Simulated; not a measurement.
Crystal: AlP.

```
CELL_PARAMETERS angstrom
3.86348 0.00000 0.00000
-1.93174 3.34587 0.00000
0.00000 0.00000 6.34144
ATOMIC_POSITIONS crystal
P 0.66667 0.33333 0.87493
P 0.33333 0.66667 0.37493
Al 0.66667 0.33333 0.50007
Al 0.33333 0.66667 0.00007
```

Measurements of this composition are mostly on another form, of space group No. 216.

| Item | Value |
| --- | --- |
| Program | unnamed code |
| Task | single point |
| Functional | PBE |
| Potentials or basis | all-electron LAPW, scalar-relativistic |
| Cutoff | 216 eV (chosen from the basis error) |
| Basis error allowed | 0.001 eV/atom |
| k mesh | 8 × 8 × 4 |
| Occupations | fermi-dirac, width 0.05 eV |
| Spin | no spin polarisation |

On this cell: pressure 1.6 GPa; largest force under 0.003 eV/Å; band gap on the k mesh 1.95 eV, indirect (least direct gap 2.41 eV).

The same run follows on a disturbed copy (atoms moved at random, drawn with an rms of 0.05 Å):

```
P Al
1.0
     3.86348    0.00000    0.00000
    -1.93174    3.34587    0.00000
     0.00000    0.00000    6.34144
P Al
2 2
Direct
  0.65102 0.33324 0.87313
  0.33087 0.67341 0.37862
  0.66664 0.33968 0.49609
  0.32136 0.65772 0.00688
```

Q: What changes?

A: The energy moves by +7.2 meV/atom; pressure 1.6 GPa; largest force 0.620 eV/Å; band gap on the k mesh 1.81 eV, indirect (least direct gap 2.29 eV).

Forces on the atoms (eV/Å):
```
P    0.322 -0.244  0.200
P    0.098 -0.043 -0.134
Al  -0.131  0.007  0.405
Al  -0.288  0.281 -0.471
```

Stress tensor (GPa, compression positive):
```
 1.86 -0.32 -0.45
-0.32  1.34  0.33
-0.45  0.33  1.64
```

A k mesh can miss the band edges.

Of two timed runs behind this (PBE single point; inputs of 4 atoms), the shorter needed 12 s of wall time and the longer 53 s, on 2 threads of Arm Neoverse V1. Launch command: `dft run input.yaml --threads 2 --pin off --max-ram 6144MiB --backend cpu --events-out ev --progress --plain --runs-dir out`. The hosts were shared, and the program was a development build.
